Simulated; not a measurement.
CSO: the effect of functional

Crystal: CSO.

```
CELL_PARAMETERS angstrom
3.22675 1.86296 1.98221
-3.22675 1.86296 1.98221
0.00000 -3.72593 1.98221
ATOMIC_POSITIONS crystal
S 0.54100 0.54100 0.54100
O 0.99149 0.99149 0.99149
C 0.79770 0.79770 0.79770
```

The cell comes from a database or a generator and needn't be the stable form of this composition.

The cell isn't the ideal one: volume scaled by 0.94.

Alike in all runs:

| Quantity | Value |
| --- | --- |
| Program | unnamed code |
| Task | single point |
| Potentials or basis | all-electron LAPW, scalar-relativistic |
| Basis error allowed | 0.002 eV/atom |
| k mesh | 7 × 7 × 7 |
| Occupations | fermi-dirac, width 0.05 eV |
| Spin | no spin polarisation |

One run gave: gap on the mesh 5.05 eV; pressure 3.6 GPa; largest force 1.93 eV/Å. Which functional did it use?
A. LDA
B. PBEsol
C. r2SCAN

B.

```tsv
functional	cutoff	gap on the mesh (eV)	pressure (GPa)	largest force (eV/Å)
LDA	824 eV (chosen from the basis error)	4.92	1.8	1.62
PBEsol	820 eV (chosen from the basis error)	5.05	3.6	1.93
r2SCAN	820 eV (chosen from the basis error)	5.52	2.5	1.67
```

Caveats: an odd mesh through Γ misses points on the zone boundary, where band edges often lie; forces of over 1 eV/Å show positions far from the minimum, so gaps and moduli don't describe the material at rest.

Wall-clock times with 3 atoms in the input: r2SCAN single point, 72 s; PBEsol single point, 73 s; LDA single point, 73 s. They ran on 2 threads of AMD EPYC 7R43 (Zen 3). Launch command: `dft run input.yaml --threads 2 --pin off --max-ram 6144MiB --backend cpu --events-out ev --progress --plain --runs-dir out`. Each time covers all that its run computed. The hosts were shared with other jobs. The program was a development build.
